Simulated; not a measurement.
Input, command and steps of a relaxation.

```yaml
crystal:
  lattice:
    - [4.170482107, 0.0, 0.0]
    - [0.0, 4.170482107, 0.0]
    - [0.0, 0.0, 5.941560469]
  atoms:
    - { symbol: In, position: [0.0, 0.0, 0.5] }
    - { symbol: Ga, position: [0.5, 0.5, 0.0] }
    - { symbol: As, position: [0.5, 0.0, 0.7697097067] }
    - { symbol: As, position: [0.0, 0.5, 0.2302902933] }
basis:
  ecutwfc: 420
kpoints:
  mp_grid: { grid: [10, 10, 8] }
hamiltonian:
  xc: pbesol
scf:
  occupations: { method: gaussian, width: 0.1 }
output:
  forces: true
  stress: true
  eigenvalues: true
relax:
  adjacent_minimum: "off"
  f_tol: 0.008
  max_steps: 50
  cell: { stress_tol: 0.08, p_target: -2.0 }
```

```bash
dft run input.yaml --threads 1 --pin off --max-ram 2560MiB --backend cpu --events-out ev --progress --plain --runs-dir out
```

All numbers below come from DFT PBEsol, scalar-relativistic, plane waves, PAW.

Of 5 frames 4 are shown, positions in Å and forces in eV/Å; the SCF threshold varies from step to step. Steps run on the plane waves of an earlier cell, with a Pulay correction in the pressure. The basis is chosen afresh for the last frame, the zero of the energies, and at times for earlier ones too; energy and pressure can step there, also at an unchanged geometry. Where two frames share a geometry here, they differ by under 2 meV/atom and 0.3 GPa. The relaxation lowers the enthalpy F + PV at the target pressure, so the free energy itself can rise.

```xyz
4
Lattice="4.1705 0.0000 0.0000 0.0000 4.1705 0.0000 0.0000 0.0000 5.9416" Properties=species:S:1:pos:R:3:forces:R:3 pbc="T T T" step=1 free_energy_over_end_meV_per_atom=-4.10 pressure_GPa=-1.14
In    0.0000    0.0000    2.9708    0.0000    0.0000    0.0000
Ga    2.0852    2.0852    0.0000    0.0000    0.0000    0.0000
As    2.0852    0.0000    4.5733    0.0000    0.0000   -0.0160
As    0.0000    2.0852    1.3683    0.0000    0.0000    0.0160
4
Lattice="4.1935 0.0000 0.0000 0.0000 4.1935 0.0000 0.0000 0.0000 5.9754" Properties=species:S:1:pos:R:3:forces:R:3 pbc="T T T" step=2 free_energy_over_end_meV_per_atom=0.38 pressure_GPa=-2.05
In    0.0000    0.0000    2.9877    0.0000    0.0000    0.0000
Ga    2.0968    2.0968    0.0000    0.0000    0.0000    0.0000
As    2.0968    0.0000    4.6021    0.0000    0.0000   -0.0588
As    0.0000    2.0968    1.3733    0.0000    0.0000    0.0588
4
Lattice="4.1935 0.0000 0.0000 0.0000 4.1935 0.0000 0.0000 0.0000 5.9731" Properties=species:S:1:pos:R:3:forces:R:3 pbc="T T T" step=3 free_energy_over_end_meV_per_atom=0.18 pressure_GPa=-2.01
In    0.0000    0.0000    2.9866    0.0000    0.0000    0.0000
Ga    2.0968    2.0968    0.0000    0.0000    0.0000    0.0000
As    2.0968    0.0000    4.5928    0.0000    0.0000    0.0195
As    0.0000    2.0968    1.3803    0.0000    0.0000   -0.0195
4
Lattice="4.1934 0.0000 0.0000 0.0000 4.1934 0.0000 0.0000 0.0000 5.9718" Properties=species:S:1:pos:R:3:forces:R:3 pbc="T T T" step=5 free_energy_over_end_meV_per_atom=0.00 pressure_GPa=-2.00
In    0.0000    0.0000    2.9859    0.0000    0.0000    0.0000
Ga    2.0967    2.0967    0.0000    0.0000    0.0000    0.0000
As    2.0967    0.0000    4.5937    0.0000    0.0000    0.0000
As    0.0000    2.0967    1.3781    0.0000    0.0000    0.0000
```

Time: 5.5 min on 1 thread of AMD EPYC (Zen 3), on a shared host, peak memory 0.62 GiB.